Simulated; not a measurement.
**Zr on a Sn site in SnS2**

Level of theory: DFT PBE, scalar-relativistic, plane waves, PAW. Settings: 420 eV cutoff, 2×2×2 k-mesh, shifted by half a step, Gaussian smearing of 0.01 eV, collinear spin in charge +1, -1 alone.

Host crystal, relaxed:

```cif
data_structure
_symmetry_space_group_name_H-M 'P 1'
_symmetry_Int_Tables_number 1
_cell_length_a 3.7031
_cell_length_b 3.7031
_cell_length_c 6.8277
_cell_angle_alpha 90.000
_cell_angle_beta 90.000
_cell_angle_gamma 120.000
_cell_volume 81.08
loop_
_atom_site_label
_atom_site_type_symbol
_atom_site_fract_x
_atom_site_fract_y
_atom_site_fract_z
_atom_site_occupancy
Sn1 Sn 0.00000 0.00000 0.00000 1
S1 S 0.33333 0.66667 0.21645 1
S2 S 0.66667 0.33333 0.78355 1
```

Supercell of 27 atoms, rows in host cell vectors: -2 -1 -1; 1 2 -1; 1 -1 -1. Atoms relax at the host's cell from a start displaced at random by 0.05 Å near the defect, so other minima may exist. The cell is small, so energies carry finite-size errors of tenths of an eV. The host's Kohn–Sham gap is 1.53 eV. Atoms are taken from and returned to the elements' standard states. Charged cells are corrected for image charges with the computed static dielectric tensor (mean 12.3) and aligned with the host's potential at far atoms (alignment terms reach 0.09 eV; the program doubts the alignment in some charges, where it is up to 0.09 eV). No band-filling term is added, and the Fermi level counts from the host's valence band top.

Defect: Zr on a Sn site set at (0.000, 0.000, 0.000) of the host cell. Before relaxation its nearest neighbours are 6 S at 2.60 Å.

```json
{"charge": "+1", "E_f at the valence band top (eV)": "-2.83", "over the neutral state (eV)": "0.09", "moment (μB)": "0.50", "largest move (Å)": "0.33", "atoms near the site": "3 S at 2.53 Å, 3 S at 2.69 Å"}
{"charge": "0", "E_f at the valence band top (eV)": "-2.93", "over the neutral state (eV)": "0.00", "moment (μB)": "0.00", "largest move (Å)": "0.30", "atoms near the site": "3 S at 2.54 Å, 3 S at 2.68 Å"}
{"charge": "-1", "E_f at the valence band top (eV)": "-1.42", "over the neutral state (eV)": "1.51", "moment (μB)": "0.50", "largest move (Å)": "0.03", "atoms near the site": "5 S at 2.59 Å, 1 S at 2.60 Å"}
```

Among the charges computed the stable one is 0 at the valence band top, changing to -1 at 1.51 eV. In charge +1 the extra carrier would gain by moving to a band edge of the host, so it isn't bound in the gap. In charge +1, -1 the cell has partly filled bands: a level of the defect may be part filled, the carrier may sit in the host's bands, or levels may cross between the k points, so transitions that involve it are doubtful. Without the alignment that the program doubts, the level (0/-1) would lie at 1.60 eV, outside the gap, so these runs don't decide whether the defect changes charge there. Fractional moments come from partly filled bands of the small cell.

Timing: 7 of the runs behind this (inputs of 2 to 32 atoms) took 3.7 s to 3.6 min of wall time each (median 25 s), on 1 to 10 threads of Intel Xeon 6975P-C (Granite Rapids) or Intel Xeon Platinum 8259CL (Skylake/Cascade Lake), where recorded. Among them: PBE single point, 3.7 s on 4 threads; PBE relaxation (3 runs), 54 s to 3.6 min each on 4 threads. Launch command of the longest: `dft run input.yaml --threads 4 --pin off --max-ram 10240MiB --backend cpu --events-out ev --progress --plain --runs-dir out`. Each time covers all that its run computed. Some machines were shared, and the program was a development build.
